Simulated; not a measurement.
# NbRh (Pmma): notebook, part 2 of 2

The steps go on from the part before.

### Step 3. Relaxation of cell and atoms, PBEsol, target pressure 20 GPa, at which the enthalpy is minimised

Input file input.yaml:

```yaml
crystal:
  lattice:
    - [4.51, 0.0, 0.0]
    - [0.0, 2.813, 0.0]
    - [0.0, 0.0, 4.808]
  atoms:
    - { symbol: Rh, position: [0.75, 0.5, 0.328] }
    - { symbol: Rh, position: [0.25, 0.5, 0.672] }
    - { symbol: Nb, position: [0.75, 0.0, 0.818] }
    - { symbol: Nb, position: [0.25, 0.0, 0.182] }
hamiltonian:
  xc: pbesol
  pseudopotentials: { kind: paw }
kpoints:
  mp_grid: { grid: [6, 9, 6] }
scf:
  occupations: { method: fermi_dirac, width: 0.05 }
output:
  forces: true
  stress: true
  eigenvalues: true
relax:
  f_tol: 0.01
  max_steps: 40
  cell: { stress_tol: 0.05, p_target: 20.0 }
```

Potentials or basis: built-in PAW.

The run is started by

```
> dft run input.yaml --threads 2 --pin off --max-ram 5632MiB --backend cpu --events-out ev --progress --plain --runs-dir out
```

The program printed:

```text
Warning: RAYON_NUM_THREADS=2 ignored (pool sized by the plan → 2); use --threads N
[... 7 set-up lines as earlier in the session ...]
Crystal: 4 atoms, lattice volume = 60.997 Å³
Basis set: ecut = 420 eV, 1183 PW (Γ), exchange–correlation on 64×40×72 points (8 copies of the dense FFT grid, shifted against one another)
Bands: 36, of which v1, the nominal top of the filled ones, is band 30 counted from 1 (29 counted from 0)
[... 2 set-up lines as earlier in the session ...]
k-points: 80 of 324
[... 10 set-up lines as earlier in the session ...]
SCF iter   1: F=—  HF=-21669.942635 eV  |F-HF|=—  |Δ(HF+E_count)|=         —  Δρ=8.01e-3  dr2=2.33e-2  ethr=1.77e-3  ⟨swp⟩=5.4  Hψ=9492  notcnv=0
preconditioner: auto → Kerker (q_TF=auto, 2.721 Å⁻¹)  [metal: Δε(μ)=0.006 eV  Ē_g=4.722 eV  σ=0.050 eV  W_gap=0.03  n_scr=20 (ndim 8)  ℏωp=25.2 eV  f_vac=0.000  D(μ)=4.62/eV (n_scr^D=46)]
SCF iter   2: F=—  HF=-21669.941079 eV  |F-HF|=—  |Δ(HF+E_count)|=   1.56e-3  Δρ=4.12e-3  dr2=7.48e-3  ethr=3.89e-5  ⟨swp⟩=1.9  Hψ=3935  notcnv=0
SCF iter   3: F=—  HF=-21669.939708 eV  |F-HF|=—  |Δ(HF+E_count)|=   1.37e-3  Δρ=6.08e-4  dr2=1.72e-4  ethr=1.25e-5  ⟨swp⟩=2.1  Hψ=4000  notcnv=0
SCF iter   4: F=—  HF=-21669.939686 eV  |F-HF|=—  |Δ(HF+E_count)|=   2.15e-5  Δρ=1.37e-4  dr2=9.40e-6  ethr=2.86e-7  ⟨swp⟩=2.1  Hψ=3969  notcnv=0
SCF iter   5: F=—  HF=-21669.939701 eV  |F-HF|=—  |Δ(HF+E_count)|=   1.50e-5  Δρ=3.59e-5  dr2=7.68e-7  ethr=1.57e-8  ⟨swp⟩=2.3  Hψ=4205  notcnv=0
SCF iter   6: F=-21669.939701 eV  HF=-21669.939701 eV  |F-HF|=2.09e-8  |Δ(HF+E_count)|=   1.44e-7  Δρ=8.61e-6  dr2=4.09e-8  ethr=1.67e-10  ⟨swp⟩=5.3  Hψ=11347  notcnv=0
SCF 1 converged in 6 iterations: F = -21669.939701 eV  dr2 = 4.09e-8
relax step   1: F+E_penalty+E_count = -21669.93970109 eV  Δ(F+E_penalty+E_count) = +0.000e0 eV  max|allowed force component| = 6.575e-1 eV/Å  Δτ_max = 0.0000 Å  P = +1.644 GPa  Ω = 60.997 Å³  (6 SCF iters, dr2 threshold 1.00e-7 eV, accepted)
Crystal: 4 atoms, lattice volume = 54.175 Å³
Basis set: ecut = 420 eV, 1077 PW (Γ), exchange–correlation on 64×40×72 points (8 copies of the dense FFT grid, shifted against one another)
[... 64 lines left out ...]
iter 8 did not close the SCF: its close was put off for the readings that it lacked (scf_convergence_deferred on its scf_iter line)
SCF iter   8: F=-21669.771869 eV  HF=-21669.771869 eV  |F-HF|=3.64e-12  |Δ(HF+E_count)|=  3.64e-12  Δρ=2.60e-9  dr2=1.50e-15  ethr=1.00e-12  ⟨swp⟩=1.0  Hψ=2880  notcnv=0
SCF iter   9: F=-21669.771869 eV  HF=-21669.771869 eV  |F-HF|=0.00e0  |Δ(HF+E_count)|=    0.00e0  Δρ=5.69e-10  dr2=1.32e-16  ethr=1.00e-12  ⟨swp⟩=1.0  Hψ=6080  notcnv=0
SCF 6 converged in 9 iterations: F = -21669.771869 eV  dr2 = 1.32e-16
relax step   6: F+E_penalty+E_count = -21669.77186865 eV  Δ(F+E_penalty+E_count) = +1.403e-3 eV  max|allowed force component| = 3.686e-3 eV/Å  Δτ_max = 0.0000 Å  P = +20.005 GPa  Ω = 57.313 Å³  stress off target by 4.40e-2 GPa  SCF on the basis re-selected at this cell (its energy is not comparable with the rows above)  (9 SCF iters)
basis re-selected at this cell: Δ(F+E_penalty+E_count) = +1.403e-3 eV, ΔP = +0.002 GPa vs the last step (what re-selecting the basis moved, of the pressure what is left beyond the Pulay correction that the steps carried, after the strain that the cell walked since its last selection, with what the two solves' SCF thresholds leave and, on support functions, any second-order correction that the steps lacked; it is no measure of the basis error at this ecutwfc). The dense FFT grid was sized anew with the basis: this SCF ran on 30×20×32 points, the steps before it on 32×20×36, so part of this shift can come from that change (see relax.cell in the input reference). This SCF's stress stands 4.40e-2 GPa from its target on what of the cell is left free (relax.cell.stress_tol is 5.00e-2 GPa) and its largest allowed force component is 3.69e-3 eV/Å (relax.f_tol is 1.00e-2 eV/Å): within both
SCF converged after 9 iterations
Free energy (F): -21669.771869 eV
Harris-Foulkes:  -21669.771869 eV  (|F-HF|=0.00e0)
Internal energy: -21669.738396 eV  (E = F + TS)
E sigma→0 (E₀):  -21669.755132 eV
Entropy (-TS):   -0.033473 eV (-8.368 meV/atom)
Fermi energy:    22.388931 eV
--- Per-component energies (eV) ---
  E_band       = -202.649391
  E_kinetic    = 1953.362925
  E_local      = -4504.882125  (includes V_loc(G=0)·N_el)
  E_nonlocal   = 955.470879
  E_hartree    = 1573.034078
  E_xc         = -797.020392
  E_vxc        = -990.011002  (∫ρ·V_xc dr)
  E_paw        = -13084.075970  (= ΣΔE_a)
  E_vpaw       = -762.659900  (= ΣTr[D̂ρ^β])
  E_aug_tail   = 0.001675  (compensation charges beyond the density's cutoff)
  E_ewald      = -7766.559284
  E_core_change = 0.929817  (= ΣΔE_core)
  E_smearing   = -0.033473  (= −TS)
  E_closure    = -0.000000  (closes the sum)
  Σ components = -21669.771869   (vs F -21669.771869, Δ=0.00e0)
--- Forces (eV/Å), atoms counted from 1 ---
  atom   1  Rh    -0.00000000     0.00000000    -0.00150852
  atom   2  Rh     0.00000000    -0.00000000     0.00150852
  atom   3  Nb     0.00000000    -0.00000000     0.00368603
  atom   4  Nb    -0.00000000     0.00000000    -0.00368603
  max |Σ_I F_I| component: 0.00e0 eV/Å
--- Stress (GPa, compression-positive) ---
       20.003164       0.000000      -0.000000
        0.000000      20.044021      -0.000000
       -0.000000      -0.000000      19.967001
  P = ⅓ Tr σ = 20.0047 GPa (200.047 kbar)
--- Band table (eV; the first three rows and the last of 80) ---
  k-point 0: bands = ["-56.2054", "-56.1826", "-32.2617", "-32.1461", "-24.2553", "-24.1901", "-24.0974", "-24.0966", "-23.9698", "-23.9457", "-8.6678", "-8.5740", "-8.2039", "-8.1122", "-7.6313", "-7.5477", "14.9164", "16.5848", "16.6191", "16.8216", "17.2819", "19.6757", "19.6979", "20.0043", "20.4844", "20.7792", "20.8393", "20.8778", "21.5846", "22.1146", "22.2693", "22.9085", "24.0002", "25.3794", "26.3753", "26.4050"]
  k-point 1: bands = ["-56.2052", "-56.1827", "-32.2624", "-32.1472", "-24.2541", "-24.1862", "-24.0986", "-24.0941", "-23.9695", "-23.9459", "-8.6647", "-8.5740", "-8.2255", "-8.1164", "-7.6325", "-7.5481", "15.1840", "16.7005", "16.7751", "17.0218", "17.3305", "19.5780", "19.7531", "20.1597", "20.4241", "20.6536", "20.7701", "20.8842", "21.4804", "21.8200", "22.0145", "22.7186", "23.2872", "26.0579", "26.3013", "26.3286"]
  k-point 2: bands = ["-56.2050", "-56.1829", "-32.2640", "-32.1493", "-24.2515", "-24.1784", "-24.1012", "-24.0891", "-23.9688", "-23.9464", "-8.6584", "-8.5720", "-8.2707", "-8.1252", "-7.6349", "-7.5491", "15.8889", "16.9122", "17.1111", "17.4314", "17.5796", "19.2387", "19.8841", "19.8941", "20.4014", "20.5388", "20.6013", "20.8686", "21.0978", "21.3905", "21.7530", "22.3796", "22.8980", "24.5836", "25.3361", "25.7985"]
  k-point 79: bands = ["-56.1624", "-56.1624", "-32.0298", "-32.0298", "-24.3013", "-24.3013", "-24.1961", "-24.1961", "-24.0453", "-24.0453", "-8.9133", "-8.9133", "-8.5004", "-8.5004", "-7.9737", "-7.9737", "16.6408", "16.6408", "16.7598", "16.7598", "18.1492", "18.1492", "18.1978", "18.1978", "21.1237", "21.1237", "22.9100", "22.9100", "23.3154", "23.3154", "24.4680", "24.4680", "24.9038", "24.9038", "26.4332", "26.4332"]
--- Relaxed structure (5 steps of the walk, 5 accepted, 1 SCFs on fresh bases) ---
  F+E_penalty+E_count = -21669.77186865 eV   max|allowed force component| = 3.686e-3 eV/Å   (the final SCF, on the basis selected at the relaxed cell)
  cell:  # Å, volume = 57.3128 Å³
    - [4.417849957385848, -1.625950321630357e-32, -6.398990239495213e-33]
    - [-1.0141459544891783e-32, 2.7282510702194696, -6.4237407753699706e-18]
    - [-6.821806002548333e-33, -1.0979504318513621e-17, 4.755064319153575]
  atoms:
    - { symbol: Rh, position: [0.75, 0.49999999999999994, 0.31680952251194194] }
    - { symbol: Rh, position: [0.25, 0.49999999999999994, 0.6831904774880582] }
    - { symbol: Nb, position: [0.75, -7.717760014134105e-19, 0.8098657726072196] }
    - { symbol: Nb, position: [0.25, 7.717760014134111e-19, 0.19013422739278035] }
```

It took 27 s on 2 threads of Arm Neoverse V2, shared host; peak memory 0.44 GiB.

Results:

- Free energy: -21669.7719 eV
- Relaxed volume: 14.33 Å³/atom
- Relaxed cell: a = 4.418 Å, b = 2.728 Å, c = 4.755 Å, α = 90.00°, β = 90.00°, γ = 90.00°
- Space group after relaxing (to 0.05 Å): Pmma (No. 51)
- Energy change on relaxing (the enthalpy is what falls): +42.0 meV/atom
- Ionic steps: 6
- Pressure after relaxing: 20.0 GPa
- Largest force after relaxing: 0.004 eV/Å
- Band gap on the k mesh: none (metal or under the smearing width)

Forces in eV/Å, atoms in the order of the input:
```
Rh   0.000  0.000 -0.002
Rh   0.000  0.000  0.002
Nb   0.000  0.000  0.004
Nb   0.000  0.000 -0.004
```

Step by step:
```
step  energy change (eV)  largest force (eV/Å)  volume (Å³)
   1              0.0000                0.6575        61.00
   2              0.7527                0.2844        54.17
   3              0.1242                0.0198        57.68
   4              0.1630                0.0052        57.34
   5              0.1664                0.0036        57.31
   6              0.1678                0.0037        57.31
```

Final structure:
```cif
data_structure
_symmetry_space_group_name_H-M 'P 1'
_symmetry_Int_Tables_number 1
_cell_length_a 4.4178
_cell_length_b 2.7283
_cell_length_c 4.7551
_cell_angle_alpha 90.000
_cell_angle_beta 90.000
_cell_angle_gamma 90.000
_cell_volume 57.31
loop_
_atom_site_label
_atom_site_type_symbol
_atom_site_fract_x
_atom_site_fract_y
_atom_site_fract_z
_atom_site_occupancy
Rh1 Rh 0.75000 0.50000 0.31681 1
Rh2 Rh 0.25000 0.50000 0.68319 1
Nb1 Nb 0.75000 0.00000 0.80987 1
Nb2 Nb 0.25000 0.00000 0.19013 1
```

Caveat: the plane-wave basis is chosen anew once the cell has moved, so the energies of steps on either side of that aren't comparable; the PAW data sets come from PBE, with cores solved anew for the run's functional, which leaves a small shift of forces and pressure.

### Step 4. Relaxation of cell and atoms, PBEsol, target pressure 30 GPa, at which the enthalpy is minimised

Changes to input.yaml since step 3:

```diff
@@ -24,2 +24,2 @@
   max_steps: 40
-  cell: { stress_tol: 0.05, p_target: 20.0 }
+  cell: { stress_tol: 0.05, p_target: 30.0 }
```

Potentials or basis: built-in PAW.

The run is started by

```
> dft run input.yaml --threads 2 --pin off --max-ram 5632MiB --backend cpu --events-out ev --progress --plain --runs-dir out
```

The program printed:

```text
Warning: RAYON_NUM_THREADS=2 ignored (pool sized by the plan → 2); use --threads N
[... 7 set-up lines as earlier in the session ...]
Crystal: 4 atoms, lattice volume = 60.997 Å³
Basis set: ecut = 420 eV, 1183 PW (Γ), exchange–correlation on 64×40×72 points (8 copies of the dense FFT grid, shifted against one another)
Bands: 36, of which v1, the nominal top of the filled ones, is band 30 counted from 1 (29 counted from 0)
[... 2 set-up lines as earlier in the session ...]
k-points: 80 of 324
[... 10 set-up lines as earlier in the session ...]
SCF iter   1: F=—  HF=-21669.942635 eV  |F-HF|=—  |Δ(HF+E_count)|=         —  Δρ=8.01e-3  dr2=2.33e-2  ethr=1.77e-3  ⟨swp⟩=5.4  Hψ=9492  notcnv=0
preconditioner: auto → Kerker (q_TF=auto, 2.721 Å⁻¹)  [metal: Δε(μ)=0.006 eV  Ē_g=4.722 eV  σ=0.050 eV  W_gap=0.03  n_scr=20 (ndim 8)  ℏωp=25.2 eV  f_vac=0.000  D(μ)=4.62/eV (n_scr^D=46)]
SCF iter   2: F=—  HF=-21669.941079 eV  |F-HF|=—  |Δ(HF+E_count)|=   1.56e-3  Δρ=4.12e-3  dr2=7.48e-3  ethr=3.89e-5  ⟨swp⟩=1.9  Hψ=3935  notcnv=0
SCF iter   3: F=—  HF=-21669.939708 eV  |F-HF|=—  |Δ(HF+E_count)|=   1.37e-3  Δρ=6.08e-4  dr2=1.72e-4  ethr=1.25e-5  ⟨swp⟩=2.1  Hψ=4000  notcnv=0
SCF iter   4: F=—  HF=-21669.939686 eV  |F-HF|=—  |Δ(HF+E_count)|=   2.15e-5  Δρ=1.37e-4  dr2=9.40e-6  ethr=2.86e-7  ⟨swp⟩=2.1  Hψ=3969  notcnv=0
SCF iter   5: F=—  HF=-21669.939701 eV  |F-HF|=—  |Δ(HF+E_count)|=   1.50e-5  Δρ=3.59e-5  dr2=7.68e-7  ethr=1.57e-8  ⟨swp⟩=2.3  Hψ=4205  notcnv=0
SCF iter   6: F=-21669.939701 eV  HF=-21669.939701 eV  |F-HF|=2.09e-8  |Δ(HF+E_count)|=   1.44e-7  Δρ=8.61e-6  dr2=4.09e-8  ethr=1.67e-10  ⟨swp⟩=5.3  Hψ=11347  notcnv=0
SCF 1 converged in 6 iterations: F = -21669.939701 eV  dr2 = 4.09e-8
relax step   1: F+E_penalty+E_count = -21669.93970109 eV  Δ(F+E_penalty+E_count) = +0.000e0 eV  max|allowed force component| = 6.575e-1 eV/Å  Δτ_max = 0.0000 Å  P = +1.644 GPa  Ω = 60.997 Å³  (6 SCF iters, dr2 threshold 1.00e-7 eV, accepted)
Crystal: 4 atoms, lattice volume = 53.577 Å³
Basis set: ecut = 420 eV, 1057 PW (Γ), exchange–correlation on 64×40×72 points (8 copies of the dense FFT grid, shifted against one another)
[... 2 set-up lines as earlier in the session ...]
iter 1 solved again at ethr=1.85e-3 eV; its pass at ethr=3.10e-3 eV (dr2=1.11e0 eV) is discarded
[... 70 lines left out ...]
SCF iter   6: F=-21669.514428 eV  HF=-21669.514428 eV  |F-HF|=7.28e-12  |Δ(HF+E_count)|=  3.64e-12  Δρ=3.91e-8  dr2=5.69e-13  ethr=1.00e-12  ⟨swp⟩=2.9  Hψ=9145  notcnv=0
SCF 7 converged in 6 iterations: F = -21669.514428 eV  dr2 = 5.69e-13
relax step   7: F+E_penalty+E_count = -21669.51442806 eV  Δ(F+E_penalty+E_count) = +2.051e-3 eV  max|allowed force component| = 2.749e-3 eV/Å  Δτ_max = 0.0000 Å  P = +30.005 GPa  Ω = 55.655 Å³  stress off target by 3.57e-2 GPa  SCF on the basis re-selected at this cell (its energy is not comparable with the rows above)  (6 SCF iters)
basis re-selected at this cell: Δ(F+E_penalty+E_count) = +2.051e-3 eV, ΔP = +0.002 GPa vs the last step (what re-selecting the basis moved, of the pressure what is left beyond the Pulay correction that the steps carried, after the strain that the cell walked since its last selection, with what the two solves' SCF thresholds leave and, on support functions, any second-order correction that the steps lacked; it is no measure of the basis error at this ecutwfc). The dense FFT grid was sized anew with the basis: this SCF ran on 30×20×32 points, the steps before it on 32×20×36, so part of this shift can come from that change (see relax.cell in the input reference). This SCF's stress stands 3.57e-2 GPa from its target on what of the cell is left free (relax.cell.stress_tol is 5.00e-2 GPa) and its largest allowed force component is 2.75e-3 eV/Å (relax.f_tol is 1.00e-2 eV/Å): within both
SCF converged after 6 iterations
Free energy (F): -21669.514428 eV
Harris-Foulkes:  -21669.514428 eV  (|F-HF|=7.28e-12)
Internal energy: -21669.482076 eV  (E = F + TS)
E sigma→0 (E₀):  -21669.498252 eV
Entropy (-TS):   -0.032352 eV (-8.088 meV/atom)
Fermi energy:    23.163572 eV
--- Per-component energies (eV) ---
  E_band       = -159.128457
  E_kinetic    = 1959.055167
  E_local      = -4398.562330  (includes V_loc(G=0)·N_el)
  E_nonlocal   = 956.227354
  E_hartree    = 1540.060088
  E_xc         = -798.943889
  E_vxc        = -992.571504  (∫ρ·V_xc dr)
  E_paw        = -13084.595044  (= ΣΔE_a)
  E_vpaw       = -763.399041  (= ΣTr[D̂ρ^β])
  E_aug_tail   = 0.001700  (compensation charges beyond the density's cutoff)
  E_ewald      = -7843.654939
  E_core_change = 0.929817  (= ΣΔE_core)
  E_smearing   = -0.032352  (= −TS)
  E_closure    = -0.000000  (closes the sum)
  Σ components = -21669.514428   (vs F -21669.514428, Δ=0.00e0)
--- Forces (eV/Å), atoms counted from 1 ---
  atom   1  Rh    -0.00000000    -0.00000000    -0.00104853
  atom   2  Rh     0.00000000     0.00000000     0.00104853
  atom   3  Nb     0.00000000     0.00000000     0.00274857
  atom   4  Nb    -0.00000000    -0.00000000    -0.00274857
  max |Σ_I F_I| component: 4.34e-19 eV/Å
--- Stress (GPa, compression-positive) ---
       29.973397       0.000000       0.000000
        0.000000      30.035656       0.000000
        0.000000       0.000000      30.004522
  P = ⅓ Tr σ = 30.0045 GPa (300.045 kbar)
--- Band table (eV; the first three rows and the last of 80) ---
  k-point 0: bands = ["-55.4893", "-55.4624", "-31.4406", "-31.3057", "-23.5608", "-23.4901", "-23.3850", "-23.3804", "-23.2423", "-23.2146", "-7.8938", "-7.7789", "-7.3699", "-7.2635", "-6.7621", "-6.6668", "15.5875", "17.1656", "17.1714", "17.4017", "17.9291", "20.3763", "20.3787", "20.6936", "21.1797", "21.4921", "21.5847", "21.5868", "22.3039", "22.8722", "23.0721", "23.6524", "24.8914", "26.2689", "27.2546", "27.3256"]
  k-point 1: bands = ["-55.4891", "-55.4625", "-31.4418", "-31.3069", "-23.5593", "-23.4856", "-23.3819", "-23.3818", "-23.2419", "-23.2149", "-7.8908", "-7.7800", "-7.3943", "-7.2678", "-6.7636", "-6.6673", "15.8639", "17.2665", "17.3562", "17.6098", "17.9844", "20.2723", "20.4367", "20.8556", "21.1247", "21.3710", "21.5110", "21.6036", "22.1970", "22.5914", "22.7794", "23.4549", "24.1111", "26.9596", "27.2090", "27.2652"]
  k-point 2: bands = ["-55.4888", "-55.4628", "-31.4441", "-31.3093", "-23.5564", "-23.4765", "-23.3848", "-23.3752", "-23.2411", "-23.2155", "-7.8848", "-7.7801", "-7.4453", "-7.2766", "-6.7667", "-6.6682", "16.5844", "17.5117", "17.7079", "18.0952", "18.1875", "19.9236", "20.5847", "20.6018", "21.1191", "21.2507", "21.3318", "21.5887", "21.8327", "22.1036", "22.4955", "23.0982", "23.6739", "25.4749", "26.2003", "26.6890"]
  k-point 79: bands = ["-55.4398", "-55.4398", "-31.1786", "-31.1786", "-23.6103", "-23.6103", "-23.4952", "-23.4952", "-23.3246", "-23.3246", "-8.1558", "-8.1558", "-7.7047", "-7.7047", "-7.1132", "-7.1132", "17.2159", "17.2159", "17.3476", "17.3476", "18.7677", "18.7677", "18.8143", "18.8143", "21.8523", "21.8523", "23.7130", "23.7130", "24.0968", "24.0968", "25.3163", "25.3163", "25.7936", "25.7936", "27.3696", "27.3696"]
--- Relaxed structure (6 steps of the walk, 6 accepted, 1 SCFs on fresh bases) ---
  F+E_penalty+E_count = -21669.51442806 eV   max|allowed force component| = 2.749e-3 eV/Å   (the final SCF, on the basis selected at the relaxed cell)
  cell:  # Å, volume = 55.6547 Å³
    - [4.374465260397415, 1.713522709606207e-32, -2.206548358446625e-34]
    - [1.0687670470337608e-32, 2.701403124765981, -9.389513049138159e-18]
    - [-2.3523468974304596e-34, -1.6048623796749473e-17, 4.709635883852043]
  atoms:
    - { symbol: Rh, position: [0.7499999999999999, 0.49999999999999994, 0.3178269738309924] }
    - { symbol: Rh, position: [0.25, 0.49999999999999994, 0.6821730261690075] }
    - { symbol: Nb, position: [0.7499999999999999, -6.00428118436295e-19, 0.8116717145396648] }
    - { symbol: Nb, position: [0.25, 6.004281184362975e-19, 0.1883282854603351] }
```

Run time: 30 s. Hardware: 2 threads of Arm Neoverse V2, shared host; peak memory 0.44 GiB.

Results:

```
Free energy                                            : -21669.5144 eV
Relaxed volume                                         : 13.91 Å³/atom
Relaxed cell                                           : a = 4.374 Å, b = 2.701 Å, c = 4.710 Å, α = 90.00°, β = 90.00°, γ = 90.00°
Space group after relaxing (to 0.05 Å)                 : Pmma (No. 51)
Energy change on relaxing (the enthalpy is what falls) : +106.3 meV/atom
Ionic steps                                            : 7
Pressure after relaxing                                : 30.0 GPa
Band gap on the k mesh                                 : none (metal or under the smearing width)
```

Forces in eV/Å, atoms in the order of the input:
```
Rh   0.000  0.000 -0.001
Rh   0.000  0.000  0.001
Nb   0.000  0.000  0.003
Nb   0.000  0.000 -0.003
```

The path:
| step | energy change (eV) | largest force (eV/Å) | volume (Å³) |
| --- | --- | --- | --- |
| 1 | 0.0000 | 0.6575 | 61.00 |
| 2 | 0.9063 | 0.0278 | 53.58 |
| 3 | 0.3719 | 0.0299 | 55.94 |
| 4 | 0.4248 | 0.0162 | 55.65 |
| 5 | 0.4226 | 0.0119 | 55.66 |
| 6 | 0.4232 | 0.0025 | 55.65 |
| 7 | 0.4253 | 0.0027 | 55.65 |

Final structure:
```yaml
crystal:
  lattice:
    - [4.37447, 0.00000, 0.00000]
    - [0.00000, 2.70140, 0.00000]
    - [0.00000, 0.00000, 4.70964]
  atoms:
    - { symbol: Rh, position: [0.75000, 0.50000, 0.31783] }
    - { symbol: Rh, position: [0.25000, 0.50000, 0.68217] }
    - { symbol: Nb, position: [0.75000, 0.00000, 0.81167] }
    - { symbol: Nb, position: [0.25000, 0.00000, 0.18833] }
```

Caveat: the plane-wave basis is chosen anew once the cell has moved, so the energies of steps on either side of that aren't comparable; the PAW data sets come from PBE, with cores solved anew for the run's functional, which leaves a small shift of forces and pressure.

### Step 5. Overview

| cell | target pressure (GPa) | gap on the mesh (eV) | pressure (GPa) |
| --- | --- | --- | --- |
| relaxed to 10 GPa | 10 | none | 10.0 |
| relaxed to 20 GPa | 20 | none | 20.0 |
| relaxed to 30 GPa | 30 | none | 30.0 |

Alike in all rows: task relaxation of cell and atoms; level PBEsol; potentials or basis built-in PAW; no spin polarisation; k mesh 6 × 9 × 6; cutoff (eV) 420; smearing fermi-dirac 0.05 eV.

Caveats: the plane-wave basis is chosen anew once the cell has moved, so the energies of steps on either side of that aren't comparable; the PAW data sets come from PBE, with cores solved anew for the run's functional, which leaves a small shift of forces and pressure.

Total energies depend on the potentials used, so only differences within one code and one set of settings carry meaning.
